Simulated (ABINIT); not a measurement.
The system is LaSe.

```
La Se
1.0
     0.00000    3.03000    3.03000
     3.03000    0.00000    3.03000
     3.03000    3.03000    0.00000
La Se
1 1
Direct
  0.00000 0.00000 0.00000
  0.50000 0.50000 0.50000
```

Base run:

| Quantity | Value |
| --- | --- |
| Program | ABINIT 10.8.3 (patched build) |
| Functional | PBEsol |
| Potentials or basis | JTH PAW PBE v2.0 |
| Cutoff | 680 eV |
| k mesh | 5 × 5 × 5 |
| Occupations | fermi-dirac, width 0.05 eV |
| Spin | no spin polarisation |

Its results: band gap on the k mesh none (metal or under the smearing width); pressure -1.3 GPa.

Task: After a change of settings the same cell gave: band gap on the k mesh none (metal or under the smearing width); pressure -0.7 GPa. Which change was it?
A. functional from PBEsol to PW91; k mesh from 5 × 5 × 5 to 8 × 8 × 8
B. functional from PBEsol to r2SCAN; cutoff from 680 eV to 816 eV; fine-grid cutoff from 1278.94 eV to 1414.99 eV
C. k mesh from 5 × 5 × 5 to 3 × 3 × 3
D. functional from PBEsol to BLYP; k mesh from 5 × 5 × 5 to 8 × 8 × 8

Result: C.

Caveats: some runs use coarse meshes; the PAW data sets were made with another functional, which shifts forces and pressure a little.

Runs at the PBE level aren't shown here.

Time and hardware: 11 timed runs behind this (inputs of 2 atoms) took 19 s to 3.5 min of wall time each (median 2.2 min), on one thread of Arm Neoverse N1 or Arm Neoverse V1. For example: PBEsol single point (3 runs), 19 to 61 s each; BLYP band structure, 3.5 min. Launch command: `abinit run.abi > log 2>&1`. Each time covers all that its run computed. The hosts were shared, so the times are rough.
